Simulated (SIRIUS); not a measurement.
Runs of SIRIUS 7.12.0 on PtS. Symmetry: P4_2/mmc, No. 131, tetragonal system. Conventional cell: a = 3.494 Å, b = 3.494 Å, c = 6.116 Å, α = 90.00°, β = 90.00°, γ = 90.00°. Pt (site symmetry mmm) is surrounded by 4 S at 2.32 Å. Around S (site symmetry -4m2) lie 4 Pt at 2.32 Å. The cell comes from a database or a generator and needn't be the stable form of this composition.

| level | gap on the mesh (eV) |
| --- | --- |
| AM05 | 0.92 |
| LDA | (a) |
| PW91 | 0.95 |
| revPBE | 0.98 |
| RPBE | 0.98 |

Alike in all rows: task single point; potentials or basis all-electron FP-LAPW, apw+lo standard; no spin polarisation; cell as given; k mesh 5 × 5 × 3; cutoff (eV) 216; smearing fermi-dirac 0.05 eV.

Question: Estimate the missing entries.

Answer: (a) 0.89.

Caveats: spin-orbit coupling is left out, which moves the levels of the heavy elements; an odd mesh through Γ misses points on the zone boundary, where band edges often lie.

A k mesh can miss the band edges, and the runs leave out spin-orbit coupling on Pt.

Runs at the PBE level aren't shown here.

Wall-clock times with 4 atoms in the input: LDA single point, 2.8 min; AM05 single point, 2.8 min; revPBE single point, 3.1 min; RPBE single point, 3.1 min; PW91 single point, 4.1 min. They ran on one thread of Arm Neoverse V1. Each time covers all that its run computed. The hosts were shared with other jobs, which can slow a run.
